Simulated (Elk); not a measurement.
## An inverse problem

Cell vectors (Å):

```
-1.6513  1.6513  1.6513
 1.6513 -1.6513  1.6513
 1.6513  1.6513 -1.6513
```

```csv
atom,a,b,c
X,0.0000,0.0000,0.0000
```

The calculation used PBEsol, all-electron APW+lo in Elk 11.2.3 with local patches, scalar-relativistic. k mesh 20×20×20, line width of 0.190 eV, RKmax 7.5.

Independent-particle optical response of a crystal from Kohn-Sham bands on the k mesh, Lorentzian lines, Drude term, no local fields or excitons; Cartesian axes as in the cell vectors.

| Item | Value |
| --- | --- |
| Line width | 0.1905 eV |
| Further gaussian width | 0.3 eV |

| photon energy (eV) | dielectric imag xx |
| --- | --- |
| 1.2 | 13.98 |
| 2.4 | 12.54 |
| 3.6 | 14.61 |
| 4.8 | 16.54 |
| 6 | 10.98 |
| 7.2 | 4.5 |
| 8.4 | 4.13 |
| 9.6 | 3.8 |
| 10.8 | 2.77 |
| 12 | 2.25 |
| 13.2 | 1.96 |
| 14.4 | 2.17 |
| 15.6 | 1.81 |
| 16.8 | 1.16 |
| 18 | 0.59 |
| 19.2 | 0.56 |
| 20.4 | 0.54 |
| 21.6 | 0.53 |
| 22.8 | 0.56 |
| 24 | 0.61 |
| 25.2 | 0.31 |
| 26.4 | 0.24 |
| 27.6 | 0.21 |
| 28.8 | 0.23 |
| 30 | 0.22 |

Task: All X atoms are one element. Which one was computed?

Result: Ta; the crystal is Ta (Im-3m).

Known limits: this read-out of Elk was held against a second program or published values on a few crystals only; spectra summed at the mesh points alone; no spin-orbit coupling on heavy atoms.

Cost: a run of the Elk calculation behind this took 22 s on one thread of Arm Neoverse V2. Command: `OMP_NUM_THREADS=1 elk`. The host was shared with other jobs.
